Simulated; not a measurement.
Structures of Hf₂Au: which is lowest?

Plane-wave DFT with scalar-relativistic PAW potentials, cutoff 420 eV, Γ-centred meshes chosen by cell and gap, Gaussian smearing with energies taken to zero width. Every cell was relaxed (cell and atoms) in a run of its own, within the symmetry of its start. Functional: PBE.

Relaxed structures (starts from databases or built by putting these elements on another compound's sites):
A. I4/mmm, 3 atoms in the computed cell, a = 3.250 Å, c = 11.735 Å; sites (symmetry × multiplicity) Hf 4mm × 4, Au 4/mmm × 2; start: database
B. Fm-3m, 3 atoms in the computed cell, a = 6.555 Å; sites (symmetry × multiplicity) Hf -43m × 8, Au m-3m × 4; start: built

Q: Rank them by energy. Could pressure change the order?

A:
| structure | group | E − E(lowest) (meV/atom) | V (Å³/atom) | gap on mesh (eV) |
| --- | --- | --- | --- | --- |
| A | I4/mmm | 0.0 | 20.66 | 0.00 |
| B | Fm-3m | 474 | 23.48 | 0.00 |

A is lowest, 474 meV/atom under B. The lowest is also the densest of these, so pressure wouldn't bring one of the others in at first order. Other structures may lie lower than all of these, and vibrations aren't counted.

Spin-orbit coupling is left out, which matters for the bands of heavy elements.

Time and hardware: of two timed runs behind this (PBE cell relaxation; inputs of 3 atoms), the shorter took 2.8 min of wall time and the longer 15 min, on one thread of Arm Neoverse N1 or Arm Neoverse V2. Launch command: `dft run input.yaml --threads 1 --pin off --max-ram 2560MiB --backend cpu --events-out ev --progress --plain --runs-dir out`. The hosts were shared, and the program was a development build.
